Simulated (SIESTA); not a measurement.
SnS under changes of volume

One of the cells (34.810 Å³/atom); the others are scaled copies at fixed shape and fractional positions:

```
Sn S
1.0
     0.00000    3.26514    3.26514
     3.26514    0.00000    3.26514
     3.26514    3.26514    0.00000
Sn S
1 1
Direct
  0.00000 0.00000 0.00000
  0.25000 0.25000 0.25000
```

Measurements of this composition are mostly on another form, of space group No. 62.

- Program: SIESTA 5.4.2
- Functional: PBEsol
- Potentials or basis: PseudoDojo 0.4 standard (PBEsol files)
- Basis: DZP (energy shift 0.003 Ry; two zetas on semicore shells)
- Grid cutoff: 500 Ry
- Energy shift: 0.003 Ry
- k mesh: 7 × 7 × 7
- Occupations: fermi-dirac, width 0.05 eV
- Spin: no spin polarisation

```csv
volume (Å³/atom),energy over the lowest point (meV/atom),pressure (GPa),gap on the mesh (eV)
32.722,4.85,1.4,none
33.418,0.88,0.5,0.16
34.114,0.00,-0.2,0.23
34.810,?,?,?
35.506,7.76,-1.6,0.35
36.203,15.97,-2.2,0.41
36.899,26.70,-2.7,0.46
```

Task: What does the run at 34.810 Å³/atom give?

Result: Energy over the lowest point 2.38 meV/atom; pressure -0.9 GPa; gap on the mesh 0.29 eV.

Worked out: A Birch-Murnaghan fit of order 3 (a polynomial in V^(-2/3)) to the other rows has its minimum at 33.93 Å³/atom with B0 = V·E''(V) = 36 GPa (rough, since the energies scatter). It gives 2.43 meV/atom at 34.810 Å³/atom, against the run's 2.38, and -dE/dV = -0.9 GPa, against -0.9.

Energies are extrapolated to zero smearing.

Caveats: the basis of atomic orbitals isn't converged, which shifts pressures, moduli and gaps; spin-orbit coupling is left out, which moves the levels of the heavy elements (some runs); an odd mesh through Γ misses points on the zone boundary, where band edges often lie (some runs).

A gap of «none» marks a metal or a gap under the smearing width.

Run times: 7 timed runs behind this (PBEsol single point; inputs of 2 atoms) needed 19 to 24 s of wall time each (median 21 s), on one thread of Arm Neoverse V1. Launch command of the longest: `siesta < SnS.fdf > SnS.out 2>&1`. The hosts were shared, so the times are rough.
